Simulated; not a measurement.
**CaAs2Pd2: relaxation of cell and atoms with PBEsol**

CaAs2Pd2:

```
Pd As Ca
1.0
    -2.15490    2.15490    5.11336
     2.15490   -2.15490    5.11336
     2.15490    2.15490   -5.11336
Pd As Ca
2 2 1
Direct
  0.25000 0.75000 0.50000
  0.75000 0.25000 0.50000
  0.62025 0.62025 0.00000
  0.37975 0.37975 0.00000
  0.00000 0.00000 0.00000
```

The cell is a database's computed one.

```json
{
  "Program": "unnamed code",
  "Task": "relaxation of cell and atoms",
  "Functional": "PBEsol",
  "Potentials or basis": "built-in PAW",
  "Cutoff": "420 eV (not typed: the program's choice for these potentials)",
  "k mesh": "9 × 9 × 9",
  "Occupations": "fermi-dirac, width 0.05 eV",
  "Spin": "no spin polarisation",
  "Target pressure (GPa)": "0"
}
```

```json
{"Relaxed volume": "18.53 Å³/atom", "Relaxed cell": "a = 5.899 Å, b = 5.899 Å, c = 5.899 Å, α = 137.50°, β = 137.50°, γ = 61.67°", "Space group after relaxing (to 0.05 Å)": "I4/mmm (No. 139)", "Energy gained by relaxing": "4.4 meV/atom", "Ionic steps": "5", "Pressure after relaxing": "0.0 GPa", "Largest force after relaxing": "0.004 eV/Å", "Band gap on the k mesh": "none (metal or under the smearing width)"}
```

Forces on the atoms (eV/Å):
```
Pd   0.000  0.000  0.000
Pd   0.000  0.000  0.000
As   0.000  0.000  0.004
As   0.000  0.000 -0.004
Ca   0.000  0.000  0.000
```

Step by step:
```tsv
step	energy change (eV)	largest force (eV/Å)	volume (Å³)
1	0.0000	0.2418	94.98
2	-0.0214	0.0428	92.12
3	-0.0223	0.0086	92.63
4	-0.0224	0.0044	92.63
5	-0.0220	0.0044	92.63
```

Final structure:
```
Pd As Ca
1.0
    -2.13814    2.13814    5.06525
     2.13814   -2.13814    5.06525
     2.13814    2.13814   -5.06525
Pd As Ca
2 2 1
Direct
  0.25000 0.75000 0.50000
  0.75000 0.25000 0.50000
  0.62099 0.62099 0.00000
  0.37901 0.37901 0.00000
  0.00000 0.00000 0.00000
```

Levels at points of the mesh, in eV from the Fermi level:
| k point | band 34 | band 35 | band 36 | band 37 | band 38 | band 39 | band 40 | band 41 | band 42 | band 43 |
| --- | --- | --- | --- | --- | --- | --- | --- | --- | --- | --- |
| (0.00, 0.00, 0.00) | -2.28 | -1.41 | -1.41 | -1.34 | 0.49 | 0.49 | 0.73 | 1.63 | 3.42 | 3.86 |

Wall time 46 s on 2 threads of Arm Neoverse V2, with other jobs on the host, peak memory 0.57 GiB.

Caveat: the plane-wave basis is chosen anew once the cell has moved, so the energies of steps on either side of that aren't comparable; the PAW data sets come from PBE, with cores solved anew for the run's functional, which leaves a small shift of forces and pressure.
